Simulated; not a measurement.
ZnCdSe₂ (R3m) from a database of computed structures, relaxed with r2SCAN. It is trigonal, R3m (No. 160); conventional cell a = 4.159 Å, c = 20.590 Å, 25.70 Å³ an atom. Zn has 4 Se at 2.44–2.51 Å; Cd has 4 Se at 2.61–2.64 Å; Se has 3 Zn at 2.51 Å and 1 Cd at 2.64 Å; Se has 1 Zn at 2.44 Å and 3 Cd at 2.61 Å.

```
Zn Cd Se
1.0
     2.07944    1.20056    6.86317
    -2.07944    1.20056    6.86317
     0.00000   -2.40113    6.86317
Zn Cd Se
1 1 2
Direct
  0.49959 0.49959 0.49959
  0.00183 0.00183 0.00183
  0.13025 0.13025 0.13025
  0.61833 0.61833 0.61833
```

3 runs of a PAW code on this cell differ in the functional (and in the settings that go with it). Levels are in eV from each run's valence top; v1 is the last filled band, c1 the first empty one.

Run A, mean stress -3.2 GPa (compression positive):
```
point     v4     v3     v2     v1    c1    c2
    Γ  -0.96  -0.20   0.00   0.00  0.43  2.27
    T  -0.77  -0.77  -0.26  -0.26  1.83  2.60
   H₂  -2.88  -2.53  -1.65  -1.53  3.55  3.77
    L  -2.39  -2.28  -1.77  -1.22  3.13  3.85
```

Run B, mean stress +1.8 GPa (compression positive):
```
point     v4     v3     v2     v1    c1    c2
    Γ  -0.95  -0.19   0.00   0.00  0.69  2.47
    T  -0.76  -0.76  -0.25  -0.25  2.02  2.81
   H₂  -2.83  -2.48  -1.63  -1.50  3.72  3.93
    L  -2.34  -2.23  -1.75  -1.20  3.29  4.03
```

Run C, mean stress 0.0 GPa (compression positive):
```
point     v4     v3     v2     v1    c1    c2
    Γ  -0.96  -0.18   0.00   0.00  1.20  2.95
    T  -0.77  -0.77  -0.25  -0.25  2.51  3.29
   H₂  -2.87  -2.51  -1.66  -1.52  4.15  4.35
    L  -2.37  -2.25  -1.79  -1.22  3.70  4.48
```

Task: Match the runs to LDA, PBE, r2SCAN.

Result: A is LDA, B is PBE, C is r2SCAN. In order of the gap: LDA 0.43, PBE 0.69, r2SCAN 1.20 eV. The stress vanishes for r2SCAN, which relaxed the cell.

The values are computed, spin-unpolarised, and not measurements.

Spin-orbit coupling is left out.

Wall time of the runs with 4 atoms in the input: LDA single point, 13 s; PBE band structure, 15 s; PBE relaxation, 20 s; r2SCAN single point, 30 s; r2SCAN relaxation, 72 s. They ran on 2 threads of Arm Neoverse V2. Launch command: `dft run input.yaml --threads 2 --pin off --max-ram 2211MiB --backend cpu --events-out ev --progress --plain --runs-dir out`. Each time covers all that its run computed. The hosts were shared, so the times are rough. The program was a development build.
